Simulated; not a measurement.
Set up this calculation, as the native input.

```
Task                              : single point
Functional                        : PBE
Potentials or basis               : built-in PAW
Cutoff                            : 420 eV (not typed: the program's choice for these potentials)
k mesh                            : 4 × 4 × 1
Occupations                       : fermi-dirac, width 0.05 eV
Spin                              : no spin polarisation
Boundary along the surface normal : dipole_correction
Miller                            : [1, 0, 0]
Adsorbate                         : I2
Bulk formula                      : Sb
```

The system is Sb6I, a slab with vacuum.

```
Sb I
1.0
     6.32000    0.00000    0.00000
     0.00000    6.32000    0.00000
     0.00000    0.00000   27.08400
Sb I
12 2
Direct
  0.00000 0.00000 0.29538
  0.00000 0.50000 0.29538
  0.50000 0.00000 0.29538
  0.50000 0.50000 0.29538
  0.00000 0.00000 0.41205
  0.00000 0.50000 0.41205
  0.50000 0.00000 0.41205
  0.50000 0.50000 0.41205
  0.00000 0.00000 0.52873
  0.00000 0.50000 0.52873
  0.50000 0.00000 0.52873
  0.50000 0.50000 0.52873
  0.25000 0.75000 0.60995
  0.25000 0.75000 0.71201
```

The cell isn't the ideal one: I2 (upright) over a hollow site of the (1 0 0) slab of Sb, cut from the database cell, not relaxed.

The input as run:

input.yaml

```yaml
crystal:
  lattice:
    - [6.32, 0.0, 0.0]
    - [0.0, 6.32, 0.0]
    - [0.0, 0.0, 27.084]
  atoms:
    - { symbol: Sb, position: [0.0, 0.0, 0.2953773446] }
    - { symbol: Sb, position: [0.0, 0.5, 0.2953773446] }
    - { symbol: Sb, position: [0.5, 0.0, 0.2953773446] }
    - { symbol: Sb, position: [0.5, 0.5, 0.2953773446] }
    - { symbol: Sb, position: [0.0, 0.0, 0.4120513957] }
    - { symbol: Sb, position: [0.0, 0.5, 0.4120513957] }
    - { symbol: Sb, position: [0.5, 0.0, 0.4120513957] }
    - { symbol: Sb, position: [0.5, 0.5, 0.4120513957] }
    - { symbol: Sb, position: [0.0, 0.0, 0.5287254468] }
    - { symbol: Sb, position: [0.0, 0.5, 0.5287254468] }
    - { symbol: Sb, position: [0.5, 0.0, 0.5287254468] }
    - { symbol: Sb, position: [0.5, 0.5, 0.5287254468] }
    - { symbol: I, position: [0.25, 0.75, 0.6099542165] }
    - { symbol: I, position: [0.25, 0.75, 0.7120070891] }
hamiltonian:
  xc: pbe
  pseudopotentials: { kind: paw }
kpoints:
  mp_grid: { grid: [4, 4, 1] }
scf:
  occupations: { method: fermi_dirac, width: 0.05 }
output:
  forces: true
  eigenvalues: true
  write_density: true
  write_potential: true
  elf: true
  volumetric_format: npy
efield:
  axis: 3
  dipole_correction: true
  ramp_width: 0.04
```

Potentials or basis: built-in PAW.

Command:

```bash
$ dft run input.yaml --threads 4 --pin off --max-ram 11264MiB --backend cpu --events-out ev --progress --plain --runs-dir out
```

It gave:

| Item | Value |
| --- | --- |
| Largest force | 1.056 eV/Å |
| Band gap on the k mesh | none (metal or under the smearing width) |
| Work function of the upper face | 5.29 eV |
| Work function of the lower face | 4.32 eV |
| Dipole across the slab | -0.213 e·Å |

Wall time 31 s on 4 threads of Arm Neoverse V1 (shared host), peak memory 2.7 GiB.
